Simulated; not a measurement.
# Property card for YAs

The calculation used an electronic-structure code, DFT PBE, scalar-relativistic, plane waves, PAW.

Plane waves to 420 eV, a k mesh through Γ of 12×12×12 on the computed 2-atom cell and Gaussian smearing (0.10 eV); no spin polarisation.

The structure is relaxed at this level of theory with its symmetry kept. Whether it is the stable form of this composition wasn't checked.

Symmetry: Fm-3m, No. 225, cubic system. The conventional cell has a = 5.825 Å, b = 5.825 Å, c = 5.825 Å, α = 90.00°, β = 90.00°, γ = 90.00°. Around Y (site symmetry m-3m) lie 6 As at 2.91 Å. As (site symmetry m-3m) is surrounded by 6 Y at 2.91 Å.

| Quantity | Value |
| --- | --- |
| Volume per atom | 24.71 Å³ |
| Formation energy from the elements' standard states (uncorrected) | -1.570 eV/atom |
| Kohn–Sham band gap | none (metal) |
| Density of states at the Fermi level | 0.20 states/eV per cell (so small that it hangs on the mesh: a semimetal, or crossings between mesh points) |
| Löwdin character within 0.5 eV of the Fermi level | Y 4d 53 %, As 4p 44 % |
| Bulk modulus | 76 GPa |
| Its pressure derivative | 4.0 |
| Bader charges (e) | Y (1 in the cell) 1.72, As (1 in the cell) -1.72 |

Cost: 11 of the runs behind this (inputs of 2 atoms) needed 3.1 to 19 s of wall time each (median 4.1 s), on one thread of Arm Neoverse V1 (where recorded). Among them: PBE single point (8 runs), 3.1 to 19 s each; PBE cell relaxation, 15 s. This isn't a like-for-like benchmark. Some hosts were shared, so the times are rough. The program was a development build.
